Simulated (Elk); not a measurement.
**Cu: Fourier components of the all-electron density**

```xyz
2
Lattice="2.5341 0.0000 0.0000 -1.2670 2.1946 0.0000 0.0000 0.0000 4.1126" Properties=species:S:1:pos:R:3 pbc="T T T"
Cu    0.0000    1.4631    1.0281
Cu    1.2670    0.7315    3.0844
```

Atoms are numbered in the order listed.

The cell is the one relaxed in the Materials Project (mp-989782), not relaxed further here; entries there can be hypothetical.

All numbers below come from DFT, PBE, all-electron APW+lo, Dirac cores, scalar-relativistic bands (Elk 11.2.3 with local patches).

Numerical set-up: a Γ-centred 13×13×7 k mesh, Fermi–Dirac smearing of 0.0544 eV, R·Kmax = 8 on the mean sphere radius, lmax = 10, no spin polarisation; no run of a second program bears this one out, and levels, gaps and moments can depend on Elk's basis and start.

|F| is in electrons for the cell listed above (2 atoms), for atoms at rest (no thermal factor, no anomalous dispersion); h k l refer to that cell's reciprocal vectors, one member of each set of equal d and |F|.

```tsv
h k l	count	d (Å)	sin θ/λ (1/Å)	F modulus (e)
0 0 1	2	4.1126	0.122	0.00
1 0 0	6	2.1946	0.228	?
0 0 2	2	2.0563	0.243	43.19
1 -1 -1	12	1.9362	0.258	?
1 0 -2	12	1.5005	0.333	18.51
0 0 3	2	1.3709	0.365	0.00
1 -2 0	6	1.2670	0.395	33.21
1 -2 -1	12	1.2109	0.413	0.00
1 -1 -3	12	1.1627	0.430	26.98
0 2 0	6	1.0973	0.456	14.86
1 -2 2	12	1.0787	0.464	29.33
2 0 1	12	1.0602	0.472	?
```

Task: Fill in the row 2 0 1.

Result: |F| = 25.03 e.

Task: Fill in the row 1 0 0.

Result: |F| = 22.17 e.

Task: Fill in the row 1 -1 -1.

Result: |F| = 36.46 e.

Task: What is F(000)?

Result: The number of electrons in the cell, 58.

The Elk run behind this (2 atoms in its input) took 68 s (wall time) on one thread (processor not recorded).
